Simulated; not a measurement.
KAs4ClO6: ⁷⁵As nuclear quadrupole resonance

Cell: a structure deposited in the COD whose atoms were relaxed with PBE, the cell held.

Space group P6/mmm (No. 191); a = 5.2255, c = 8.8479 Å, γ = 120.00°.

```
site  Wyckoff  site symmetry       x       y       z
   K       1a          6/mmm  0.0000  0.0000  0.0000
  As       4h            3m.  0.3333  0.6667  0.2975
  Cl       1b          6/mmm  0.0000  0.0000  0.5000
   O       6i            2mm  0.5000  0.5000  0.1838
```

One atom of each set is listed.

Computed with an electronic-structure code: DFT, PBE, plane waves and PAW, scalar-relativistic, 420 eV cutoff, Γ-centred 5×5×3 k-points, Fermi–Dirac smearing 0.02 eV.

⁷⁵As: I = 3/2, Q = 311.0 mb (year-2017 value). Static lattice, zero field.

Problem. Predict the zero-field ⁷⁵As lines of each site.

Solution. For I = 3/2 there is one line, ν = (|C_Q|/2)(1 + η²/3)^½.

```tsv
site	atoms	V_zz (10²¹ V/m²)	C_Q (MHz)	η	line frequencies (MHz)
As	4	-23.9	-180	0.00	89.8
```

An axis of threefold or higher order runs through As, so V_zz lies along it and η is zero.

Time and hardware: the run behind this (12 atoms in its input) needed 21 s (wall time) on one thread of Intel Xeon 6975P-C (Granite Rapids). Launch command: `dft run input.yaml --threads 1 --pin off --max-ram 2560MiB --backend cpu --events-out ev --progress --plain --runs-dir out`. The host was shared, and the program was a development build.
